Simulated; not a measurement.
# La3In: the effect of functional

Crystal: La3In.

```
La In
1.0
     5.11000    0.00000    0.00000
     0.00000    5.11000    0.00000
     0.00000    0.00000    5.11000
La In
3 1
Direct
  0.50000 0.50000 0.00000
  0.50000 0.00000 0.50000
  0.00000 0.50000 0.50000
  0.00000 0.00000 0.00000
```

Alike in all runs:

```yaml
Program: an electronic-structure code
Task: band structure
Potentials_or_basis: all-electron LAPW, scalar-relativistic
Cutoff: 121 eV
Basis_error_allowed: 0.002 eV/atom
k_mesh: 5 × 5 × 5
Occupations: fermi-dirac, width 0.05 eV
Spin: no spin polarisation
```

Problem. One run gave: pressure -3.1 GPa. Which functional did it use?
A. LDA
B. PBEsol
C. r2SCAN

Solution. B.

```csv
functional,pressure (GPa)
PBEsol,-3.1
LDA,-4.6
r2SCAN,-0.7
```

Not every run made on this cell is shown here.

Time and hardware: 3 timed runs behind this (inputs of 4 atoms) needed 3.8 to 5.4 s of wall time each, on 4 threads of Intel Xeon 6975P-C (Granite Rapids). The hosts were shared, and the program was a development build.
